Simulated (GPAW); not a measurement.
Crystal: HfO2.

```
Hf O
1.0
     0.00000    2.55750    2.55750
     2.55750    0.00000    2.55750
     2.55750    2.55750    0.00000
Hf O
1 2
Direct
  0.00000 0.00000 0.00000
  0.75000 0.75000 0.75000
  0.25000 0.25000 0.25000
```

Measurements of this composition are mostly on another form, of space group No. 14.

- Program: GPAW 26.7.0
- Task: relaxation of cell and atoms
- Functional: BLYP
- Dispersion: D3(BJ)
- Potentials or basis: PAW data sets generated in the run's folder for this functional
- Cutoff: 800 eV
- Basis: pw
- k mesh: 9 × 9 × 9
- Occupations: fermi-dirac, width 0.05 eV
- Spin: no spin polarisation

At the start: pressure -6.0 GPa; volume 11.15 Å³/atom.

Problem. Where does the relaxation end?

Solution. Over 3 steps the energy falls by 4.8 meV/atom and the volume is 10.88 Å³/atom (-2.5 %); space group Fm-3m (No. 225, to 0.05 Å).

Step by step:
```tsv
step	energy change (eV)	largest force (eV/Å)	pressure (GPa)	volume (Å³)
1	0.0000	0.0000	-5.97	33.46
2	-0.0063	0.0000	-4.58	33.26
3	-0.0145	0.0000	0.14	32.63
```

Final structure:
```cif
data_structure
_symmetry_space_group_name_H-M 'P 1'
_symmetry_Int_Tables_number 1
_cell_length_a 3.5868
_cell_length_b 3.5868
_cell_length_c 3.5868
_cell_angle_alpha 60.000
_cell_angle_beta 60.000
_cell_angle_gamma 60.000
_cell_volume 32.63
loop_
_atom_site_label
_atom_site_type_symbol
_atom_site_fract_x
_atom_site_fract_y
_atom_site_fract_z
_atom_site_occupancy
Hf1 Hf 0.00000 0.00000 0.00000 1
O1 O 0.75000 0.75000 0.75000 1
O2 O 0.25000 0.25000 0.25000 1
```

Caveat: the real-space grid changes only in steps as the cell moves.

The BLYP+D3(BJ) cell relaxation behind this (3 atoms in its input) took 74 s (wall time) on one thread of Arm Neoverse V1. The host was shared with other jobs, which can slow a run.
